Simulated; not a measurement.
# HfS: a hydrostatic pressure series

An exercise on one series of results from a longer session: the logs are not shown, and one member is left open.

Computed with an electronic-structure code (DFT PBE, scalar-relativistic, plane waves, PAW, unless a step's input says otherwise).

1 further run of the same task is left out (set aside as unsound or not needed).

### The starting structure

Symmetry: P-6m2, No. 187, hexagonal system. Conventional cell: a = 3.398 Å, b = 3.398 Å, c = 3.452 Å, α = 90.00°, β = 90.00°, γ = 120.00°. Around Hf (site symmetry -6m2) lie 6 S at 2.61 Å. S (site symmetry -6m2) has 6 Hf at 2.61 Å as nearest neighbours.

As a file:

```cif
data_structure
_symmetry_space_group_name_H-M 'P 1'
_symmetry_Int_Tables_number 1
_cell_length_a 3.3981
_cell_length_b 3.3981
_cell_length_c 3.4519
_cell_angle_alpha 90.000
_cell_angle_beta 90.000
_cell_angle_gamma 120.000
_cell_volume 34.52
loop_
_atom_site_label
_atom_site_type_symbol
_atom_site_fract_x
_atom_site_fract_y
_atom_site_fract_z
_atom_site_occupancy
Hf1 Hf 0.00000 0.00000 0.00000 1
S1 S 0.66667 0.33333 0.50000 1
```

It goes back to an entry of the Materials Project, which need not be the stable form.

This cell was relaxed beforehand with the same method: volume 17.26 Å³/atom, gap on the mesh none (metal).

Set-up of the first run:

input.yaml reads:

```yaml
crystal:
  lattice:
    - [3.4302278602, 0.0, 0.0]
    - [-1.7151139301, 2.9706644677, 0.0]
    - [0.0, 0.0, 3.4845397002]
  atoms:
    - { symbol: Hf, position: [0.0, 0.0, 0.0] }
    - { symbol: S, position: [0.6666666667, 0.3333333333, 0.5] }
basis:
  ecutwfc: 420
kpoints:
  mp_grid: { grid: [15, 15, 12] }
hamiltonian:
  xc: pbe
scf:
  occupations: { method: gaussian, width: 0.1 }
output:
  forces: true
  stress: true
  eigenvalues: true
relax:
  adjacent_minimum: "off"
  f_tol: 0.008
  max_steps: 50
  cell: { stress_tol: 0.08, p_target: -3.0 }
```

Steps of the session up to this table: -3 GPa; Relaxing at 3 GPa; 8 GPa; 15 GPa; 30 GPa; 60 GPa.

One table of the session follows, with a row left open; its other results are not shown here.

It belongs to the step «Volume, cell and gap against pressure». Lengths are those of the vectors of the cell that was run:

```
P (GPa)  V (Å³/atom)  a (Å)  b (Å)  c (Å)  ΔH (eV/atom)
     -3        17.63  3.425  3.425  3.471        -0.327
      0        17.26  3.398  3.398  3.452         0.000
      3        16.93  3.373  3.373  3.436         0.320
      8            ?      ?      ?      ?             ?
     15        15.86  3.290  3.290  3.385         1.546
     30        14.89  3.210  3.210  3.337         2.983
     60        13.53  3.089  3.089  3.275         5.635
```

Estimate the missing values for P (GPa) = 8.

Worked estimate for «V (Å³/atom)». A straight line through the neighbours (3, 16.93) and (15, 15.86) gives 16.93 + (15.86 − 16.93) × (8 − 3) / (15 − 3) = 16.48; a parabola fitted to 4 rows on both sides gives 16.45.

**Answer.** V (Å³/atom): 16.44; a (Å): 3.336; b (Å): 3.336; c (Å): 3.412; ΔH (eV/atom): 0.841. In «V (Å³/atom)» the line misses by +0.04 and the parabola by +0.01.

ΔH is E + PV over the energy at zero pressure; a, b and c are the vectors of the computed cell. 

Limits of these values: Other structures may take over in this range; these runs cannot find them.

Cost: 7 timed runs behind this (inputs of 2 atoms) took 55 to 92 s of wall time each (median 62 s), on one thread of AMD EPYC 7571 (where recorded). Among them: PBE cell relaxation, 92 s. Launch command of the longest: `dft run input.yaml --threads 1 --pin off --max-ram 2560MiB --backend cpu --events-out ev --progress --plain --runs-dir out`. Some hosts were shared, and the program was a development build.
